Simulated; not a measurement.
# NiPt (P4/mmm): single point with PBE

Aim: the single point of NiPt with PBE.

Everything below comes from runs of the program. Logs are shortened: lines on timing, memory, paths and dates and some standing lists are left out, and cuts for length are marked.

## 1. The crystal as given

It takes space group P4/mmm (No. 123, tetragonal). The conventional cell has a = 2.710 Å, b = 2.710 Å, c = 3.578 Å, α = 90.00°, β = 90.00°, γ = 90.00°. Pt (site symmetry 4/mmm) has 8 Ni at 2.62 Å and 4 Pt at 2.71 Å as nearest neighbours. Ni (site symmetry 4/mmm) has 8 Pt at 2.62 Å and 4 Ni at 2.71 Å as nearest neighbours.

The cell comes from a database or a generator and needn't be the stable form of this composition.

## 2. Single point, PBE, collinear spin, ferromagnetic start

Input file input.yaml:

```yaml
crystal:
  lattice:
    - [2.7099397941, 0.0, 0.0]
    - [0.0, 2.7099397941, 0.0]
    - [0.0, 0.0, 3.57832]
  atoms:
    - { symbol: Pt, position: [0.0, 0.0, 0.0] }
    - { symbol: Ni, position: [0.5, 0.5, 0.5], spin: 2.5 }
hamiltonian:
  xc: pbe
  pseudopotentials: { kind: paw }
magnetization:
  spin_polarized: true
kpoints:
  mp_grid: { grid: [10, 10, 8] }
scf:
  occupations: { method: fermi_dirac, width: 0.05 }
output:
  forces: true
  stress: true
  eigenvalues: true
  write_density: true
  write_potential: true
  elf: true
  volumetric_format: npy
```

Potentials or basis: built-in PAW.

On the command line:

```
$ dft run input.yaml --threads 2 --pin off --max-ram 5120MiB --backend cpu --events-out ev --progress --plain --runs-dir out
```

Standard output:

```text
Warning: where an SCF of this run starts from atoms to list the orders of its open shells, Ni (site 1, from 0) starts with 2.00 μB on its 3d shell, in the place of the 2.50 μB that the deck gives it: its open shells can hold no more by Hund's first rule. To start from spheres of the given moment, type scf.initial_density.shell_occupations: []
Warning: RAYON_NUM_THREADS=2 ignored (pool sized by the plan → 2); use --threads N
Engine: dft, aarch64-unknown-linux-gnu
Pseudopotentials: kind: paw
Pseudopotential: Pt, paw, valence charge 18, recommended cutoff 420 eV (normal), Pt.paw
Pseudopotential: Ni, paw, valence charge 18, recommended cutoff 420 eV (normal), Ni.paw
Functional definition: PBE
  parameter kappa = 0.804
  parameter beta = 0.06672455060314922
  exchange = pbe_x(kappa = kappa, mu = beta*pi^2/3)
  correlation = pbe_c(beta = beta)
Crystal: 2 atoms, lattice volume = 26.278 Å³
Basis set: ecut = 420 eV, 519 PW (Γ), exchange–correlation on 40×40×48 points (8 copies of the dense FFT grid, shifted against one another)
Bands: 24, of which v1, the nominal top of the filled ones, is band 18 counted from 1 (17 counted from 0)
Symmetry: 16 space group operations
Space group: P4/mmm (ITA 123), of the structure as read, at distance tolerance 3.0e-5 Å
Magnetic group: BNS 123.339 (UNI 999), of the structure as read, at distance tolerance 3.0e-5 Å
k-points: 105 of 800
Non-local potential: Pt, projectors of the file, l = 0: 3, l = 1: 2, l = 2: 2, l = 3: 1
Non-local potential: Ni, projectors of the file, l = 0: 3, l = 1: 2, l = 2: 3, l = 3: 1
PAW form: soft (Blöchl's): semilocal exchange-correlation on the pseudo side does not see the compensation charge
PAW one-centre angular grid: Pt, 590 points (default); XC on 64 Gauss nodes
PAW one-centre angular grid: Ni, 590 points (default); XC on 64 Gauss nodes
Initial density: superposition of atomic densities (chi_scale 0.1, normalization cell)
Starting moments: Σ|m| = 2.5 μB on 1 of 2 sites
Initial wavefunctions: pseudopotential atomic-orbital guess
Functional: x = pbe(κ = 0.804, μ = 0.2195149727645171), c = pbe(β = 0.06672455060314922)
SCF iter   1: F=—  HF=-18362.357176 eV  |F-HF|=—  |Δ(HF+E_count)|=         —  Δρ=1.40e-1 (↑9.77e-2 ↓1.40e-1)  dr2=4.84e0  dr2_m=2.70e0  M=0.968 μB ∫|m|=0.997 μB  β_m=0.30  ethr=3.10e-3  ⟨swp⟩=5.5  Hψ=19361  notcnv=0
Mixer restart at iter 1: flushing history
preconditioner: auto → none  [metal: Δε(μ)=0.005 eV  Ē_g=11.116 eV  σ=0.050 eV  W_gap=0.03  n_scr=6 (ndim 8)  ℏωp=32.4 eV  f_vac=0.000  D(μ)=3.49/eV (n_scr^D=48)  sad-step TF]
SCF iter   2: F=—  HF=-18362.540670 eV  |F-HF|=—  |Δ(HF+E_count)|=   1.83e-1  Δρ=9.12e-2 (↑6.42e-2 ↓9.12e-2)  dr2=1.84e0  dr2_m=1.20e0  M=1.040 μB ∫|m|=1.081 μB  β_m=0.57  ethr=3.10e-3  ⟨swp⟩=2.0  Hψ=7676  notcnv=0  defer=191
SCF iter   3: F=—  HF=-18362.914222 eV  |F-HF|=—  |Δ(HF+E_count)|=   3.74e-1  Δρ=3.75e-2 (↑5.49e-3 ↓3.75e-2)  dr2=3.11e-1  dr2_m=1.02e-1  M=1.008 μB ∫|m|=1.074 μB  β_m=0.68  ethr=3.10e-3  ⟨swp⟩=2.4  Hψ=8136  notcnv=0  defer=194
SCF iter   4: F=—  HF=-18363.065694 eV  |F-HF|=—  |Δ(HF+E_count)|=   1.51e-1  Δρ=5.51e-2 (↑2.36e-2 ↓5.51e-2)  dr2=1.12e0  dr2_m=6.57e-2  M=1.187 μB ∫|m|=1.274 μB  β_m=0.46  ethr=8.63e-4  ⟨swp⟩=3.1  Hψ=11504  notcnv=0  defer=212  recentre
SCF iter   5: F=—  HF=-18362.919479 eV  |F-HF|=—  |Δ(HF+E_count)|=   1.46e-1  Δρ=7.59e-3 (↑1.80e-3 ↓7.59e-3)  dr2=1.49e-2  dr2_m=4.24e-3  M=1.073 μB ∫|m|=1.150 μB  β_m=0.54  ethr=8.63e-4  ⟨swp⟩=2.5  Hψ=9436  notcnv=0  defer=214
SCF iter   6: F=—  HF=-18362.919665 eV  |F-HF|=—  |Δ(HF+E_count)|=         —  Δρ=1.42e-3 (↑1.42e-3 ↓1.33e-3)  dr2=1.43e-4  dr2_m=3.72e-4  M=1.100 μB ∫|m|=1.183 μB  β_m=0.54  ethr=4.15e-5  ⟨swp⟩=2.0  Hψ=7095  notcnv=0  defer=215
Mixer restart at iter 6: flushing history
SCF iter   7: F=—  HF=-18362.920390 eV  |F-HF|=—  |Δ(HF+E_count)|=   7.25e-4  Δρ=1.18e-3 (↑9.21e-4 ↓1.18e-3)  dr2=3.26e-4  dr2_m=1.82e-4  M=1.105 μB ∫|m|=1.190 μB  β_m=0.77  ethr=3.96e-7  ⟨swp⟩=2.3  Hψ=8174  notcnv=0  defer=215
SCF iter   8: F=—  HF=-18362.921100 eV  |F-HF|=—  |Δ(HF+E_count)|=   7.09e-4  Δρ=1.65e-3 (↑1.08e-3 ↓1.65e-3)  dr2=1.49e-3  dr2_m=3.27e-5  M=1.102 μB ∫|m|=1.188 μB  β_m=0.58  ethr=3.96e-7  ⟨swp⟩=2.0  Hψ=9525  notcnv=0  defer=214  recentre
SCF iter   9: F=—  HF=-18362.920917 eV  |F-HF|=—  |Δ(HF+E_count)|=   1.82e-4  Δρ=1.36e-3 (↑3.49e-4 ↓1.36e-3)  dr2=5.08e-4  dr2_m=7.46e-5  M=1.108 μB ∫|m|=1.195 μB  β_m=0.50  ethr=3.96e-7  ⟨swp⟩=2.0  Hψ=9297  notcnv=0  defer=215
SCF iter  10: F=—  HF=-18362.920879 eV  |F-HF|=—  |Δ(HF+E_count)|=   3.83e-5  Δρ=2.57e-4 (↑1.60e-4 ↓2.57e-4)  dr2=1.45e-5  dr2_m=8.58e-6  M=1.107 μB ∫|m|=1.194 μB  β_m=0.52  ethr=3.96e-7  ⟨swp⟩=2.2  Hψ=7382  notcnv=0  defer=215
SCF iter  11: F=—  HF=-18362.920872 eV  |F-HF|=—  |Δ(HF+E_count)|=   6.95e-6  Δρ=4.33e-5 (↑4.33e-5 ↓2.82e-5)  dr2=1.07e-7  dr2_m=2.94e-7  M=1.107 μB ∫|m|=1.195 μB  β_m=0.62  ethr=4.01e-8  ⟨swp⟩=2.0  Hψ=6895  notcnv=0  defer=215
SCF iter  12: F=—  HF=-18362.920872 eV  |F-HF|=—  |Δ(HF+E_count)|=   4.43e-8  Δρ=7.96e-6 (↑7.96e-6 ↓7.31e-6)  dr2=5.92e-8  dr2_m=1.01e-9  M=1.107 μB ∫|m|=1.195 μB  β_m=0.69  ethr=2.96e-10  ⟨swp⟩=2.3  Hψ=8148  notcnv=0  defer=215
SCF iter  13: F=-18362.920872 eV  HF=-18362.920872 eV  |F-HF|=3.47e-9  |Δ(HF+E_count)|=   1.53e-8  Δρ=2.23e-6 (↑1.86e-6 ↓2.23e-6)  dr2=4.31e-9  dr2_m=2.40e-10  M=1.107 μB ∫|m|=1.195 μB  ethr=1.64e-10  ⟨swp⟩=9.4  Hψ=29863  notcnv=0
SCF 1 converged in 13 iterations: F = -18362.920872 eV  dr2 = 4.31e-9
SCF converged after 13 iterations
Magnetization: 1.1068 μB (18.5534 up, 17.4466 down)
Absolute magnetization: 1.1953 μB (∫|ρ↑−ρ↓|, with the PAW one-centre terms)
Spin contamination: 0.0112 ħ² per cell (⟨S²⟩ above its minimum at these occupations)
Per-site moments (μB) at R_I (Å): [(0.3693458319769937, 1.081425245951643), (0.7718380191853215, 1.081425245951643)]
Free energy (F): -18362.920872 eV
Harris-Foulkes:  -18362.920872 eV  (|F-HF|=3.47e-9)
Internal energy: -18362.897175 eV  (E = F + TS)
E sigma→0 (E₀):  -18362.909024 eV
Entropy (-TS):   -0.023697 eV (-11.848 meV/atom)
Fermi energy:    20.874399 eV
--- Per-component energies (eV) ---
  E_band       = -407.419858
  E_kinetic    = 919.930564
  E_local      = -5020.071740  (includes V_loc(G=0)·N_el)
  E_nonlocal   = 837.447446
  E_hartree    = 2042.336741
  E_xc         = -346.775761
  E_vxc        = -412.455935  (∫ρ·V_xc dr)
  E_paw        = -11085.442353  (= ΣΔE_a)
  E_vpaw       = -816.945365  (= ΣTr[D̂ρ^β])
  E_aug_tail   = 0.000735  (compensation charges beyond the density's cutoff)
  E_ewald      = -5710.322807
  E_smearing   = -0.023697  (= −TS)
  E_closure    = 0.000000  (closes the sum)
  Σ components = -18362.920872   (vs F -18362.920872, Δ=0.00e0)
--- Forces (eV/Å), atoms counted from 1 ---
  atom   1  Pt     0.00000000     0.00000000     0.00000000
  atom   2  Ni     0.00000000    -0.00000000     0.00000000
  max |Σ_I F_I| component: 5.05e-29 eV/Å
--- Stress (GPa, compression-positive) ---
        4.845540       0.000000       0.000000
        0.000000       4.845540       0.000000
        0.000000       0.000000       4.826639
  P = ⅓ Tr σ = 4.8392 GPa (48.392 kbar)
--- Band table (eV; the first three rows and the last of 210) ---
  k-point 0 ↑: bands = ["-82.7017", "-77.7068", "-43.1484", "-43.0408", "-43.0408", "-31.9008", "-31.8240", "-31.8240", "11.1640", "14.7540", "14.8094", "17.7370", "17.7370", "18.6106", "19.1662", "19.7427", "20.6369", "20.7412", "20.7412", "23.8841", "31.6783", "32.5546", "32.5546", "38.8544"]
  k-point 1 ↑: bands = ["-82.7017", "-77.7068", "-43.1484", "-43.0407", "-43.0407", "-31.9030", "-31.8240", "-31.8240", "11.3734", "14.8084", "14.8926", "17.8084", "17.8084", "18.5258", "19.2104", "19.6631", "20.5511", "20.5511", "20.5855", "22.8993", "32.9113", "32.9924", "32.9924", "38.0511"]
  k-point 2 ↑: bands = ["-82.7016", "-77.7068", "-43.1484", "-43.0406", "-43.0406", "-31.9083", "-31.8241", "-31.8241", "11.9587", "14.9502", "15.0987", "18.0224", "18.0224", "18.3113", "19.3338", "19.4472", "20.0695", "20.0695", "20.4449", "21.0156", "34.1993", "34.1993", "35.3843", "37.2270"]
  k-point 104 ↓: bands = ["-81.7429", "-77.4552", "-42.1840", "-42.1686", "-42.1686", "-31.8458", "-31.8458", "-31.5772", "14.9192", "16.1363", "16.1363", "18.1718", "18.7237", "18.7237", "19.7118", "19.9793", "20.8625", "21.9297", "28.2155", "28.2745", "28.2745", "29.6320", "30.0655", "30.0655"]
```

Run time: 7.1 s. Hardware: 2 threads of Arm Neoverse V2, shared host; peak memory 0.4 GiB.

Results:

| Property | Result |
| --- | --- |
| Free energy | -18362.9209 eV |
| Pressure | 4.8 GPa |
| Band gap on the k mesh | none (metal or under the smearing width) |
| Net moment | 1.11 μB per cell |
| Absolute moment | 1.20 μB per cell |
| Site moments | Pt +0.37; Ni +0.77 μB |

The run has no spin-orbit coupling, so splittings on Pt are missing.
